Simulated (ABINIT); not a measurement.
The system is WO3.

```
W O
1.0
     3.80620    0.00000    0.00000
     0.00000    3.80620    0.00000
     0.00000    0.00000    3.80620
W O
1 3
Direct
  0.00000 0.00000 0.00000
  0.50000 0.00000 0.00000
  0.00000 0.50000 0.00000
  0.00000 0.00000 0.50000
```

The cell comes from a database or a generator and needn't be the stable form of this composition.

Base run:

- Program: ABINIT 10.8.3 (patched build)
- Functional: LDA
- Potentials or basis: JTH PAW PBE v2.0
- Cutoff: 762 eV
- k mesh: 7 × 7 × 7
- Occupations: fermi-dirac, width 0.05 eV
- Spin: no spin polarisation

Its results: band gap on the k mesh 0.56 eV, indirect (least direct gap 1.53 eV); pressure -5.0 GPa.

Problem. After a change of settings the same cell gave: band gap on the k mesh 0.71 eV, indirect (least direct gap 1.67 eV); pressure 8.2 GPa. Which change was it?
A. functional from LDA to PW91
B. functional from LDA to PBE
C. functional from LDA to RPBE
D. functional from LDA to WC

Solution. C.

RPBE binds less tightly than LDA, so the same cell stands under more pressure.

Caveats: the PAW data sets were made with another functional, which shifts forces and pressure a little; spin-orbit coupling is left out, which moves the levels of the heavy elements; an odd mesh through Γ misses points on the zone boundary, where band edges often lie; the atomic spheres overlap.

Cost: 9 timed runs behind this (inputs of 4 atoms) needed 40 to 57 s of wall time each (median 45 s), on one thread of Arm Neoverse V2. Among them: LDA single point, 40 s; RPBE single point, 41 s; PBE single point, 42 s; WC single point, 45 s; PW91 single point, 56 s. Launch command: `abinit run.abi > log 2>&1`. The times give a sense of scale, and aren't a controlled comparison. The hosts were shared, so the times are rough.
